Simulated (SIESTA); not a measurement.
**Cu3Pt under changes of volume**

One of the cells (13.022 Å³/atom); the others are scaled copies at fixed shape and fractional positions:

```
CELL_PARAMETERS angstrom
3.73457 0.00000 0.00000
0.00000 3.73457 0.00000
0.00000 0.00000 3.73457
ATOMIC_POSITIONS crystal
Pt 0.00000 0.00000 0.00000
Cu 0.50000 0.50000 0.00000
Cu 0.50000 0.00000 0.50000
Cu 0.00000 0.50000 0.50000
```

```yaml
Program: SIESTA 5.4.2
Functional: PBEsol
Potentials_or_basis: PseudoDojo 0.4 standard (PBEsol files)
Basis: DZP (energy shift 0.003 Ry; two zetas on semicore shells)
Grid_cutoff: 800 Ry
Energy_shift: 0.003 Ry
k_mesh: 7 × 7 × 7
Occupations: fermi-dirac, width 0.05 eV
Spin: no spin polarisation
```

```tsv
volume (Å³/atom)	energy over the lowest point (meV/atom)	pressure (GPa)
12.000	?	?
12.256	0.09	2.3
12.511	0.00	-2.1
13.022	18.67	-9.2
13.277	35.28	-11.6
13.532	56.17	-14.4
```

What does the run at 12.000 Å³/atom give?

Energy over the lowest point 7.09 meV/atom; pressure 6.5 GPa.

Worked out: A Birch-Murnaghan fit of order 3 (a polynomial in V^(-2/3)) to the other rows has its minimum at 12.38 Å³/atom with B0 = V·E''(V) = 214 GPa and B' = 6.5. It gives 7.77 meV/atom at 12.000 Å³/atom, against the run's 7.09, and -dE/dV = 7.5 GPa, against 6.5.

Energies are extrapolated to zero smearing.

Caveats: short orbitals over semicore shells can move pressures by several GPa; the basis of atomic orbitals isn't converged, which shifts pressures, moduli and gaps.

Run times: 6 timed runs behind this (PBEsol single point; inputs of 4 atoms) needed 68 to 87 s of wall time each (median 71 s), on one thread of Arm Neoverse V2. Launch command of the longest: `siesta Cu3Pt.fdf > Cu3Pt.out 2>&1`. The hosts were shared with other jobs, which can slow a run.
